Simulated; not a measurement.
TiAg: equation of state with LDA

TiAg:

```
CELL_PARAMETERS angstrom
2.90381 0.00000 0.00000
0.00000 2.90381 0.00000
0.00000 0.00000 8.13270
ATOMIC_POSITIONS crystal
Ag 0.50000 0.00000 0.62675
Ag 0.00000 0.50000 0.37325
Ti 0.50000 0.00000 0.11651
Ti 0.00000 0.50000 0.88349
```

The cell comes from a database or a generator and needn't be the stable form of this composition.

```
Program             : unnamed code
Task                : equation of state
Functional          : LDA
Potentials or basis : built-in PAW
Cutoff              : 420 eV
Density cutoff      : 1680 eV
k mesh              : 9 × 9 × 4
Occupations         : fermi-dirac, width 0.05 eV
Spin                : no spin polarisation
```

```
Equilibrium volume                        : 16.01 Å³/atom (rough: see the caveat)
Bulk modulus at fixed shape and positions : 138 GPa (rough)
```

Energy against volume, from the lowest point:
```tsv
volume (Å³/atom)	energy (meV/atom)
16.115	0.00
16.458	4.86
16.801	15.10
17.144	30.11
17.487	49.34
17.830	72.29
18.173	98.54
```

All runs of the series together: 20 s on 2 threads of AMD EPYC 7R13 Processor (Zen 3) (shared host).

Caveat: the minimum lies near or beyond the end of the volumes run; the cell was scaled at fixed shape and fractional positions, which overstates the stiffness of a crystal with free parameters, most of all of layers and chains.
